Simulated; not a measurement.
The system is TiAs.

```
As Ti
1.0
     3.68019    0.00000    0.00000
    -1.84009    3.18714    0.00000
     0.00000    0.00000    6.02367
As Ti
2 2
Cartesian
  0.0000 2.1248 1.5059
  1.8401 1.0624 4.5178
  0.0000 0.0000 0.0000
  0.0000 0.0000 3.0118
```

The cell is a database's computed one.

Base run:

```yaml
Program: an electronic-structure code
Functional: r2SCAN
Potentials_or_basis: built-in PAW
Cutoff: "500 eV (not typed: the program's choice for these potentials)"
k_mesh: 8 × 8 × 5
Occupations: fermi-dirac, width 0.05 eV
Spin: no spin polarisation
Hubbard_terms: Ti d U = 6 eV
```

Its results: band gap on the k mesh none (metal or under the smearing width); pressure 10.5 GPa.

Q: After a change of settings the same cell gave: band gap on the k mesh none (metal or under the smearing width); pressure 0.9 GPa. Which change was it?
A. hubbard terms from Ti d U = 6 eV to Ti d U = 8 eV
B. hubbard terms from Ti d U = 6 eV to none; hubbard projectors from ortho-atomic (the default) to none
C. hubbard terms from Ti d U = 6 eV to Ti d U = 1 eV

A: C.

Caveats: U without spin polarisation on a metal has little footing; the PAW data sets come from PBE, with cores solved anew for the run's functional, which leaves a small shift of forces and pressure; the U is typed as a test and isn't derived for this compound.

Timing: 8 timed runs behind this (inputs of 4 atoms) needed 14 to 17 s of wall time each (median 16 s), on 2 threads of Arm Neoverse V1. Launch command: `dft run input.yaml --threads 2 --pin off --max-ram 5632MiB --backend cpu --events-out ev --progress --plain --runs-dir out`. The hosts were shared, and the program was a development build.
